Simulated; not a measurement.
Write the native input for the program that does the following.

- Task: single point
- Functional: PBE
- Potentials or basis: built-in PAW
- Cutoff: 420 eV (not typed: the program's choice for these potentials)
- k mesh: 10 × 10 × 10
- Occupations: fermi-dirac, width 0.05 eV
- Spin: no spin polarisation

NbPd3:

```
Pd Nb
1.0
    -1.93500    1.93500    3.98000
     1.93500   -1.93500    3.98000
     1.93500    1.93500   -3.98000
Pd Nb
3 1
Direct
  0.51623 0.50610 0.01283
  0.25004 0.74811 0.50167
  0.74844 0.25600 0.50711
  0.00589 0.01932 0.03037
```

The cell isn't the ideal one: atoms moved at random, drawn with an rms of 0.05 Å.

One way to write it, as run:

input.yaml

```yaml
crystal:
  lattice:
    - [-1.935, 1.935, 3.98]
    - [1.935, -1.935, 3.98]
    - [1.935, 1.935, -3.98]
  atoms:
    - { symbol: Pd, position: [0.516234, 0.506103, 0.01283] }
    - { symbol: Pd, position: [0.250044, 0.748109, 0.501673] }
    - { symbol: Pd, position: [0.74844, 0.256002, 0.507109] }
    - { symbol: Nb, position: [0.005893, 0.019316, 0.030367] }
hamiltonian:
  xc: pbe
  pseudopotentials: { kind: paw }
kpoints:
  mp_grid: { grid: [10, 10, 10] }
scf:
  occupations: { method: fermi_dirac, width: 0.05 }
output:
  forces: true
  stress: true
  eigenvalues: true
```

Potentials or basis: built-in PAW.

Run with:

```bash
$ dft run input.yaml --threads 2 --pin off --max-ram 5120MiB --backend cpu --events-out ev --progress --plain --runs-dir out
```

It gave:

* Pressure: 10.7 GPa
* Largest force: 0.655 eV/Å
* Band gap on the k mesh: none (metal or under the smearing width)

It took 57 s on 2 threads of Intel(R) Xeon(R) Processor @ 2.70GHz, with other jobs on the host, peak memory 1.2 GiB.
